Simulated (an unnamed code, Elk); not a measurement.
RbBr (Fm-3m): two all-electron programs compared

```yaml
crystal:
  lattice:
    - [0.00000, 3.42700, 3.42700]
    - [3.42700, 0.00000, 3.42700]
    - [3.42700, 3.42700, 0.00000]
  atoms:
    - { symbol: Rb, position: [0.00000, 0.00000, 0.00000] }
    - { symbol: Br, position: [0.50000, 0.50000, 0.50000] }
```

Cell and positions are as listed in the database, not relaxed. Both programs use PBEsol, scalar-relativistic bands, a 6×6×6 mesh for the density and a 12×12×12 mesh for the levels. Elk 11.2.3 with local patches: APW+lo, RKmax 7.5, extra and conduction local orbitals on the fine mesh. The unnamed code: LAPW with a basis error target of 1 meV/atom.

**Question.** Elk gives a gap of 4.231 eV and a least direct gap of 4.231 eV on the mesh. What does the unnamed code give?

**Answer.** 4.215 and 4.215 eV: differences of -16 and -16 meV.

**Question.** How do the interband spectra along x compare, as means of ε₂ over windows of 3 eV (independent particles; Gaussian lines of σ = 0.15 eV in the unnamed code, Lorentzian lines of half width 0.19 eV in Elk)?

**Answer.** 

```json
{"window (eV)": "3 to 6", "Elk": "0.58", "unnamed code": "0.51", "unnamed code/Elk": "0.88"}
{"window (eV)": "6 to 9", "Elk": "2.74", "unnamed code": "2.91", "unnamed code/Elk": "1.06"}
{"window (eV)": "9 to 12", "Elk": "1.91", "unnamed code": "1.98", "unnamed code/Elk": "1.03"}
{"window (eV)": "12 to 15", "Elk": "1.22", "unnamed code": "1.22", "unnamed code/Elk": "1.00"}
{"window (eV)": "15 to 18", "Elk": "1.60", "unnamed code": "1.65", "unnamed code/Elk": "1.03"}
```

Lorentzian tails move some weight between windows, most of all next to a gap or a strong peak.

**Question.** How do the band masses at Γ compare (mₑ, negative for holes; Cartesian directions; Elk from fits to levels on short lines; the unnamed code from band slopes)?

**Answer.** 

| side | direction | branch from the edge | Elk | unnamed code |
| --- | --- | --- | --- | --- |
| valence | 100 | 3 | -0.537 | -0.535 |
| valence | 100 | 1 | -5.28 | -5.22 |
| conduction | 100 | 1 | 0.365 | 0.364 |
| valence | 110 | 3 | -0.65 | -0.647 |
| valence | 110 | 2 | -1.95 | -1.94 |
| valence | 110 | 1 | -5.26 | -5.22 |
| conduction | 110 | 1 | 0.365 | 0.364 |
| valence | 111 | 3 | -0.699 | -0.695 |
| valence | 111 | 2 | -2.46 | -2.46 |
| valence | 111 | 1 | -2.46 | -2.46 |
| conduction | 111 | 1 | 0.365 | 0.364 |

Further branches (1) aren't compared: Elk's levels there step or bend so that two fits differ by over 2.5 %, or its lines don't pass them; those are likely the poorer matches.

Limits of these numbers: no spin-orbit coupling on heavy atoms; semilocal gaps are low, and what follows the gap (onsets, screening, light masses) shifts with it; the listed cell is idealised, measured hot or off later refinements; without spin-orbit coupling, bands that meet at the valence top are not the light and heavy holes of experiment.

Run times (inputs of 2 atoms), wall time, on one thread of Arm Neoverse V1: PBEsol band structure in the unnamed code, 76 s. The hosts were shared, so the times are rough. The unnamed code was a development build.
